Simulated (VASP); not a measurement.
YPt2:

```
CELL_PARAMETERS angstrom
0.00000 3.79500 3.79500
3.79500 0.00000 3.79500
3.79500 3.79500 0.00000
ATOMIC_POSITIONS crystal
Pt 0.12500 0.62500 0.12500
Pt 0.12500 0.12500 0.62500
Pt 0.62500 0.12500 0.12500
Pt 0.12500 0.12500 0.12500
Y 0.75000 0.75000 0.75000
Y 0.50000 0.50000 0.50000
```

```yaml
Program: VASP 6.6.1
Task: single point
Functional: PBE
Potentials_or_basis: VASP PAW PBE potentials, release 64 (Pt, Y_sv)
Cutoff: 520 eV
k_mesh: 6 × 6 × 6
Occupations: fermi-dirac, width 0.05 eV
Spin: no spin polarisation
```

On this cell: pressure 7.0 GPa; largest force zero by symmetry; band gap on the k mesh none (metal or under the smearing width).

The same run follows on a disturbed copy (atoms moved at random, drawn with an rms of 0.05 Å):

```xyz
6
Lattice="0.0000 3.7950 3.7950 3.7950 0.0000 3.7950 3.7950 3.7950 0.0000" Properties=species:S:1:pos:R:3 pbc="T T T"
Pt    2.8418    0.9733    2.8134
Pt    2.8325    2.8667    0.9531
Pt    0.9288    2.8615    2.8481
Pt    0.9434    0.9476    0.9696
Y     5.6877    5.6794    5.7491
Y     3.8157    3.8419    3.8050
```

Task: What does the disturbed cell give?

Result: The energy (extrapolated to zero smearing) moves by +5.5 meV/atom; pressure 7.2 GPa; largest force 0.689 eV/Å; band gap on the k mesh none (metal or under the smearing width).

Forces on the atoms (eV/Å):
```
Pt   0.255 -0.152  0.621
Pt  -0.088  0.164 -0.160
Pt   0.134 -0.050  0.035
Pt  -0.222  0.081 -0.307
Y    0.058  0.242 -0.292
Y   -0.137 -0.284  0.103
```

Stress tensor (GPa, compression positive):
```
 7.20 -0.27  0.43
-0.27  7.15  0.10
 0.43  0.10  7.22
```

Timing: of two timed runs behind this (PBE single point; inputs of 6 atoms), the shorter took 76 s of wall time and the longer 7.3 min, on one MPI rank of Intel Xeon Platinum 8488C (Sapphire Rapids). Launch command: `mpirun -np 1 vasp_std > vasp.out`. The hosts were shared with other jobs.
